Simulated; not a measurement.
Structure relaxation of ZrCuSiAs

Theory: DFT PBE, scalar-relativistic, plane waves, PAW. Cutoff 420 eV, Γ-centred k mesh, Gaussian smearing, no spin polarisation in the final step.

A relaxed cell is given with its space group left out.

```yaml
crystal:
  lattice:
    - [3.67275, 0.00000, 0.00000]
    - [0.00000, 3.67275, 0.00000]
    - [0.00000, 0.00000, 9.67873]
  atoms:
    - { symbol: Zr, position: [0.00000, 0.50000, 0.77793] }
    - { symbol: Zr, position: [0.50000, 0.00000, 0.22207] }
    - { symbol: Si, position: [0.50000, 0.50000, 0.00000] }
    - { symbol: Si, position: [0.00000, 0.00000, 0.00000] }
    - { symbol: Cu, position: [0.00000, 0.00000, 0.50000] }
    - { symbol: Cu, position: [0.50000, 0.50000, 0.50000] }
    - { symbol: As, position: [0.00000, 0.50000, 0.32095] }
    - { symbol: As, position: [0.50000, 0.00000, 0.67905] }
```

The zero of energy is the elements' standard structures at the same level; no fitted shifts are applied.

(1) What space group does it have?

(2) How far does it lie from the elements in energy?

(3) Is it a metal?

Answers

(1) P4/nmm (No. 129). Conventional cell: a = 3.673 Å, c = 9.679 Å. Around Zr lie 4 As at 2.77 Å and 4 Si at 2.83 Å (next Cu at 3.26 Å); around Si lie 4 Si at 2.60 Å and 4 Zr at 2.83 Å; Cu has 4 As at 2.52 Å and 4 Cu at 2.60 Å; As has 4 Cu at 2.52 Å and 4 Zr at 2.77 Å.

(2) -0.62 eV/atom.

(3) Yes, bands cross the Fermi level on the 10×10×4 mesh.

The final run used a 10×10×4 mesh on its 8-atom cell and 0.10 eV smearing. For metals, differences of a few meV/atom aren't resolved.

Cost: 2 runs of about 2.1 core-minutes in all, on Arm Neoverse V2 (shared hosts).